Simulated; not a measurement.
# SiO$_{2}$: random displacements

Method: DFT r2SCAN, scalar-relativistic, plane waves, PAW. The runs took a 500 eV cutoff, a Γ-centred 6×6×4 mesh and Gaussian smearing (0.05 eV). No spin polarisation. Energies are free energies at this smearing, counted from the undisturbed cell; pressure is positive in compression.

Reference structure (relaxed at this level; this form isn't the usual structure):

```
Si O
1.0
     5.05968    0.00000    0.00000
    -2.52984    4.38181    0.00000
     0.00000    0.00000    5.54109
Si O
3 6
Direct
  0.00000 0.50000 0.33333
  0.50000 0.50000 0.66667
  0.50000 0.00000 0.00000
  0.58350 0.79175 0.83333
  0.79175 0.58350 0.50000
  0.79175 0.20825 0.16667
  0.41650 0.20825 0.83333
  0.20825 0.41650 0.50000
  0.20825 0.79175 0.16667
```

The atoms are displaced (Å, in the unstrained cell):

```csv
atom,ux,uy,uz
Si1,0.018,0.027,-0.060
Si2,0.002,-0.019,-0.006
Si3,-0.005,0.001,0.014
O4,0.002,-0.044,0.002
O5,0.040,-0.019,-0.010
O6,-0.030,0.026,0.039
O7,-0.045,-0.026,0.053
O8,0.018,-0.019,0.026
O9,-0.001,0.073,-0.058
```

Strain (Voigt, engineering shear): (-0.0475, 0.0375, 0.0068, 0.0351, 0.0629, 0.0735).

(1) What are the energy change, the stress and the forces?

## Answers

(1) ΔE = 129.8 meV/atom; stress (xx, yy, zz, yz, xz, xy; compression positive) (12.06, -6.68, 2.50, -5.54, -13.45, -4.59) GPa; gap on the mesh 5.94 eV.
```
atom Fx (eV/Å) Fy Fz
 Si1       2.97  -1.50  -2.49
 Si2      -1.29  -0.51   1.74
 Si3       3.66   3.13  -0.26
  O4       0.86  -0.74  -0.81
  O5      -2.30   1.21   1.51
  O6      -0.22  -0.04  -0.91
  O7      -0.78   2.30  -1.77
  O8      -0.06   0.44  -0.94
  O9      -2.85  -4.29   3.92
```

Cost: 1 run of about 0.61 core-minutes, on Intel Xeon 6975P-C (Granite Rapids) (shared hosts).